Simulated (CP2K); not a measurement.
Runs of CP2K 2026.2 on LiBr. It takes space group Fm-3m (No. 225, cubic). The conventional cell has a = 5.501 Å, b = 5.501 Å, c = 5.501 Å, α = 90.00°, β = 90.00°, γ = 90.00°. Around Br (site symmetry m-3m) lie 6 Li at 2.75 Å. Li (site symmetry m-3m) is surrounded by 6 Br at 2.75 Å. 

```tsv
task	level	potentials or basis	spin	smearing	MAX_SCF	MIXING ALPHA	NBUFFER	NGRIDS	ADDED_MOS	gap on the mesh (eV)	pressure (GPa)
single point	RPBE	POTENTIAL_UZH Br GTH-PBE-q7, Li GTH-PBE-q3; TZVP-MOLOPT-PBE-GTH basis	off	gaussian 0.02 eV	100	0.4	8	5	[10]	5.09	(a)
single point	LDA	GTH_POTENTIALS Br GTH-PADE-q7, Li GTH-PADE-q3; TZVP-MOLOPT-PBE-GTH basis	collinear, ferromagnetic start	gaussian 0.05 eV	150	0.2	10	5	[10, 10]	4.60	-2.6
electron localisation function	PBEsol+D4	POTENTIAL_UZH Br GTH-PBE-q7, Li GTH-PBE-q3; TZVP-MOLOPT-PBE-GTH basis	off	gaussian 0.05 eV	100	0.4	8	4	[10]	4.65	-1.5
single point	PBEsol	POTENTIAL_UZH Br GTH-PBE-q7, Li GTH-PBE-q3; TZVP-MOLOPT-PBE-GTH basis	off	gaussian 0.1 eV	100	0.4	8	5	[10]	4.65	-0.9
single point	BLYP	GTH_POTENTIALS Br GTH-BLYP-q7, Li GTH-BLYP-q3; TZVP-MOLOPT-PBE-GTH basis	off	gaussian 0.05 eV	100	0.4	8	4	[10]	(b)	1.7
```

Alike in all rows: cell as given; k mesh 8 × 8 × 8.

Estimate the missing entries.

(a) 1.8; (b) 5.03.

Caveats: the basis of atomic orbitals isn't converged, which shifts pressures, moduli and gaps; the potentials were made for another functional, which shifts forces and pressure (some runs).

A k mesh can miss the band edges, and the runs leave out spin-orbit coupling on Br.

Runs at the PBE level aren't shown here.

Time and hardware: 5 timed runs behind this (inputs of 2 atoms) took 15 to 39 s of wall time each (median 21 s), on one thread of Intel Xeon Platinum 8488C (Sapphire Rapids). For example: RPBE single point, 15 s; PBEsol single point, 21 s; BLYP single point, 22 s; LDA single point, 39 s. Launch command of the longest: `OMP_NUM_THREADS=1 cp2k.psmp -i libr_scf.inp -o libr_scf.out`. This isn't a like-for-like benchmark. The hosts were shared, so the times are rough.
